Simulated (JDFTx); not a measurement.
# AlAs (F-43m) in JDFTx: reference runs

How does AlAs come out in PBE? The cell is run as given and disturbed.

All numbers are computed with JDFTx 1.7.0 (patched build); they aren't measurements. Logs are shortened: lines on timing, memory, paths and dates and some standing lists are left out, and cuts for length are marked. The log counts tension as positive stress, the text compression.

## (1) The crystal as given

Symmetry: F-43m, No. 216, cubic system. The conventional cell has a = 5.661 Å, b = 5.661 Å, c = 5.661 Å, α = 90.00°, β = 90.00°, γ = 90.00°. Around As (site symmetry -43m) lie 4 Al at 2.45 Å. Around Al (site symmetry -43m) lie 4 As at 2.45 Å.

## (2) Single point, PBE

The input, AlAs.in:

```
lattice \
    0.0000000000     5.3486808231     5.3486808231 \
    5.3486808231     0.0000000000     5.3486808231 \
    5.3486808231     5.3486808231     0.0000000000
coords-type Lattice
ion As     0.7500000000     0.7500000000     0.7500000000 1
ion Al     0.0000000000     0.0000000000     0.0000000000 1

ion-species pseudo/As.upf
ion-species pseudo/Al.upf
elec-cutoff 42
elec-ex-corr gga-PBE
kpoint-folding 8 8 8
elec-smearing Fermi 0.0018374661
elec-n-bands 15
electronic-SCF nIterations 100 energyDiffThreshold 1e-08
electronic-minimize nIterations 30 energyDiffThreshold 1e-7
converge-empty-states yes
forces-output-coords Cartesian

dump-name run.$VAR
dump End Ecomponents EigStats BandEigs Kpoints Forces Stress
```

Potentials or basis: PseudoDojo-SR-PBE-0.5-standard.

Started as:

```sh
> jdftx -c 1 -i AlAs.in -o AlAs.out
```

Standard output:

```text
*************** JDFTx 1.7.0 (patched build) ***************

Input parsed successfully to the following command list (including defaults):
[... the input with its defaults ...]

---------- Setting up symmetries ----------

Found 48 point-group symmetries of the bravais lattice
Found 24 space-group symmetries with basis
Applied RMS atom displacement 0 bohrs to make symmetries exact.

---------- Initializing the Grid ----------
R =
[            0      5.34868      5.34868  ]
[      5.34868            0      5.34868  ]
[      5.34868      5.34868            0  ]
unit cell volume = 306.034
G =
[  -0.587358   0.587358   0.587358  ]
[   0.587358  -0.587358   0.587358  ]
[   0.587358   0.587358  -0.587358  ]
Minimum fftbox size, Smin = [  48  48  48  ]
Chosen fftbox size, S = [  48  48  48  ]

---------- Exchange Correlation functional ----------
Initalized PBE GGA exchange.
Initalized PBE GGA correlation.

---------- Setting up pseudopotentials ----------
Width of ionic core gaussian charges (only for fluid interactions / plotting) set to 0

Reading pseudopotential file 'pseudo/As.upf':
  'As' pseudopotential, 'PBE' functional
  Generated using ONCVPSP code by D. R. Hamann
  15 valence electrons, 3 orbitals, 6 projectors, 1001 radial grid points, with lMax = 2
    3D    l: 2   occupation: 10.0   eigenvalue: -1.493697
    4S    l: 0   occupation:  2.0   eigenvalue: -0.532653
    4P    l: 1   occupation:  3.0   eigenvalue: -0.190913
  Core radius for overlap checks: 1.74 bohrs.

Reading pseudopotential file 'pseudo/Al.upf':
  'Al' pseudopotential, 'PBE' functional
  Generated using ONCVPSP code by D. R. Hamann
  3 valence electrons, 2 orbitals, 6 projectors, 1001 radial grid points, with lMax = 2
    3S    l: 0   occupation:  2.0   eigenvalue: -0.284914
    3P    l: 1   occupation:  1.0   eigenvalue: -0.099668
  Core radius for overlap checks: 1.74 bohrs.

Initialized 2 species with 2 total atoms.

Folded 1 k-points by 8x8x8 to 512 k-points.

---------- Setting up k-points, bands, fillings ----------
Adding inversion symmetry to k-mesh for non-inversion-symmetric unit cell.
Reduced to 29 k-points under symmetry.
Computing the number of bands and number of electrons
Calculating initial fillings.
nElectrons:  18.000000   nBands: 15   nStates: 29

----- Setting up reduced wavefunction bases (one per k-point) -----
average nbasis = 3978.213 , ideal nbasis = 3978.671

---------- Setting up ewald sum ----------
Optimum gaussian width for ewald sums = 2.429278 bohr.
Real space sum over 1331 unit cells with max indices [  5  5  5  ]
Reciprocal space sum over 2197 terms with max indices [  6  6  6  ]

---------- Allocating electronic variables ----------
Initializing wave functions:  linear combination of atomic orbitals
Note: number of bands (15) exceeds available atomic orbitals (13)
As pseudo-atom occupations:   s ( 2 )  p ( 3 )  d ( 10 )
Al pseudo-atom occupations:   s ( 2 )  p ( 1 )
	FillingsUpdate:  mu: +0.300000000  nElectrons: 18.000000
LCAOMinimize: Iter:   0  F: -98.0102480106016429  |grad|_K:  2.087e-03  alpha:  1.000e+00
	FillingsUpdate:  mu: +0.291513728  nElectrons: 18.000000
LCAOMinimize: Iter:   1  F: -98.0179444161818196  |grad|_K:  3.827e-05  alpha:  5.232e-01  linmin: -3.109e-01  cgtest:  7.930e-01
LCAOMinimize: Encountered beta<0, resetting CG.
	FillingsUpdate:  mu: +0.291357511  nElectrons: 18.000000
LCAOMinimize: Iter:   2  F: -98.0179474190995421  |grad|_K:  1.030e-05  alpha:  6.286e-01  linmin:  8.977e-05  cgtest:  1.389e-03
	FillingsUpdate:  mu: +0.291403339  nElectrons: 18.000000
LCAOMinimize: Iter:   3  F: -98.0179477031332311  |grad|_K:  3.530e-07  alpha:  8.212e-01  linmin: -1.859e-03  cgtest:  2.191e-02
	FillingsUpdate:  mu: +0.291402442  nElectrons: 18.000000
LCAOMinimize: Iter:   4  F: -98.0179477035213296  |grad|_K:  1.956e-08  alpha:  9.550e-01  linmin: -4.979e-03  cgtest:  7.946e-03
LCAOMinimize: Converged (|Delta F|<1.000000e-06 for 2 iters).

-------- Electronic minimization -----------
Will mix electronic density at each iteration.
	FillingsUpdate:  mu: +0.291402442  nElectrons: 18.000000
	FillingsUpdate:  mu: +0.261779380  nElectrons: 18.000000
SCF: Cycle:  0   F: -98.066305392776428   dF: -4.836e-02   |Residual|: 5.108e-02   |deigs|: 1.447e-01
	FillingsUpdate:  mu: +0.262003223  nElectrons: 18.000000
SCF: Cycle:  1   F: -98.067514483396948   dF: -1.209e-03   |Residual|: 2.862e-02   |deigs|: 1.025e-02
	FillingsUpdate:  mu: +0.264465632  nElectrons: 18.000000
SCF: Cycle:  2   F: -98.067744583080540   dF: -2.301e-04   |Residual|: 5.018e-03   |deigs|: 3.154e-03
	FillingsUpdate:  mu: +0.265068880  nElectrons: 18.000000
SCF: Cycle:  3   F: -98.067768019830652   dF: -2.344e-05   |Residual|: 2.211e-03   |deigs|: 2.736e-03
	FillingsUpdate:  mu: +0.265476837  nElectrons: 18.000000
SCF: Cycle:  4   F: -98.067770879901246   dF: -2.860e-06   |Residual|: 8.123e-04   |deigs|: 4.535e-04
	FillingsUpdate:  mu: +0.265518127  nElectrons: 18.000000
SCF: Cycle:  5   F: -98.067771309626210   dF: -4.297e-07   |Residual|: 2.949e-04   |deigs|: 1.853e-04
	FillingsUpdate:  mu: +0.265606192  nElectrons: 18.000000
SCF: Cycle:  6   F: -98.067771428309982   dF: -1.187e-07   |Residual|: 7.138e-05   |deigs|: 1.378e-04
	FillingsUpdate:  mu: +0.265610429  nElectrons: 18.000000
SCF: Cycle:  7   F: -98.067771448578014   dF: -2.027e-08   |Residual|: 3.241e-05   |deigs|: 9.900e-05
	FillingsUpdate:  mu: +0.265611392  nElectrons: 18.000000
SCF: Cycle:  8   F: -98.067771456523218   dF: -7.945e-09   |Residual|: 1.664e-05   |deigs|: 8.071e-04
	FillingsUpdate:  mu: +0.265611261  nElectrons: 18.000000
SCF: Cycle:  9   F: -98.067771458428453   dF: -1.905e-09   |Residual|: 3.248e-06   |deigs|: 3.663e-04
SCF: Converged (|Delta E|<1.000000e-08 for 2 iters).

Setting wave functions to eigenvectors of Hamiltonian
Converging empty states (this may take a while):
EmptyStates: None of the convergence criteria satisfied.
|deigs|: 4.319e-04

# Stress tensor in Cartesian coordinates [Eh/a0^3]:
[  -8.7384e-05            0            0  ]
[            0  -8.7384e-05            0  ]
[            0            0  -8.7384e-05  ]

# Ionic positions in lattice coordinates:
ion As   0.750000000000000   0.750000000000000   0.750000000000000 1
ion Al   0.000000000000000   0.000000000000000   0.000000000000000 1

# Forces in Cartesian coordinates:
force As   0.000000000000000   0.000000000000000  -0.000000000000000 1
force Al   0.000000000000000   0.000000000000000   0.000000000000000 1

# Energy components:
   Eewald =      -53.5193630221845709
       EH =       37.4568535696909137
     Eloc =      -92.6617708872577452
      Enl =      -51.8497953047951015
      Exc =      -24.8543835748323296
 Exc_core =       10.3520515600990493
       KE =       77.0086362012994528
-------------------------------------
     Etot =      -98.0677714579803137
       TS =        0.0000000004481437
-------------------------------------
        F =      -98.0677714584284530

IonicMinimize: Iter:   0  F: -98.067771458428453  |grad|_K:  3.548e-36
IonicMinimize: Converged (|grad|_K<1.000000e-04).

#--- Lowdin population analysis ---
# oxidation-state As -0.275
# oxidation-state Al +0.328

Dumping 'run.eigStats' ...
	eMin: -1.027491 at state 20 ( [ +0.000000 +0.500000 +0.500000 ] spin 0 )
	HOMO: +0.238882 at state 0 ( [ +0.000000 +0.000000 +0.000000 ] spin 0 )
	mu  : +0.265612
	LUMO: +0.291777 at state 20 ( [ +0.000000 +0.500000 +0.500000 ] spin 0 )
	eMax: +0.704297 at state 20 ( [ +0.000000 +0.500000 +0.500000 ] spin 0 )
	HOMO-LUMO gap: +0.052894
	Optical gap  : +0.075187 at state 0 ( [ +0.000000 +0.000000 +0.000000 ] spin 0 )
WARNING: the last solve of the electrons (or of bands or displaced states from it) ended unconverged.
Done!
[note: mu as printed may lie anywhere between the filled and the empty levels]
```

Run time: 81 s. Hardware: 1 thread of Arm Neoverse V2, shared host; peak memory 0.13 GiB.

Results:

```
Free energy            : -2668.5600 eV
Pressure               : 2.6 GPa
Band gap on the k mesh : 1.44 eV, indirect (least direct gap 2.05 eV)
Loewdin charges        : As -0.28; Al +0.33 e
```

Caveat: the empty levels aren't tightly converged.

## (3) Single point, PBE (atoms moved at random, drawn with an rms of 0.05 Å)

Edit AlAs.in of step 2 so:

```diff
@@ -5,4 +5,4 @@
 coords-type Lattice
-ion As     0.7500000000     0.7500000000     0.7500000000 1
-ion Al     0.0000000000     0.0000000000     0.0000000000 1
+ion As     0.7472910000     0.7518220000     0.7376560000 1
+ion Al    -0.0028870000    -0.0117860000     0.0060310000 1
```

Potentials or basis: PseudoDojo-SR-PBE-0.5-standard.

Started as:

```sh
> jdftx -c 1 -i AlAs.in -o AlAs.out
```

Run time: 12 min. Hardware: 1 thread of Arm Neoverse V2, shared host; peak memory 0.85 GiB.

Results (log left out):

| Property | Result |
| --- | --- |
| Free energy | -2668.5385 eV |
| Pressure | 2.7 GPa |
| Largest force | 0.666 eV/Å |
| Band gap on the k mesh | 1.27 eV, indirect (least direct gap 1.89 eV) |
| Loewdin charges | As -0.28; Al +0.33 e |

Forces on the atoms (eV/Å):
```
As   0.185  0.505 -0.392
Al  -0.185 -0.505  0.392
```

Stress tensor (GPa, compression positive):
```
 2.75  1.22 -1.58
 1.22  2.64 -0.55
-1.58 -0.55  2.69
```

Levels at points of the mesh, in eV from the valence-band top:
| k point | band 5 | band 6 | band 7 | band 8 | band 9 | band 10 | band 11 |
| --- | --- | --- | --- | --- | --- | --- | --- |
| (0.00, 0.00, 0.00) | -34.60 | -12.03 | -0.36 | -0.12 | 0.00 | 1.89 | 4.07 |
| (0.00, 0.00, 0.50) | -34.60 | -10.58 | -5.88 | -0.99 | -0.88 | 2.06 | 4.53 |
| (0.00, 0.50, 0.00) | -34.60 | -10.64 | -5.61 | -1.13 | -0.91 | 1.93 | 4.35 |
| (0.00, 0.50, 0.50) | -34.60 | -10.07 | -5.59 | -2.34 | -2.31 | 1.28 | 2.14 |
| (0.50, 0.00, 0.00) | -34.60 | -10.62 | -5.72 | -1.12 | -0.84 | 1.98 | 4.35 |
| (0.50, 0.00, 0.50) | -34.60 | -10.07 | -5.58 | -2.40 | -2.26 | 1.27 | 2.16 |
| (0.50, 0.50, 0.00) | -34.60 | -10.07 | -5.58 | -2.38 | -2.27 | 1.27 | 2.15 |
| (0.50, 0.50, 0.50) | -34.60 | -10.62 | -5.68 | -1.13 | -0.85 | 1.96 | 4.34 |

Caveat: forces may be off by hundredths of an eV/Å; the empty levels aren't tightly converged. A k mesh can miss the band edges.
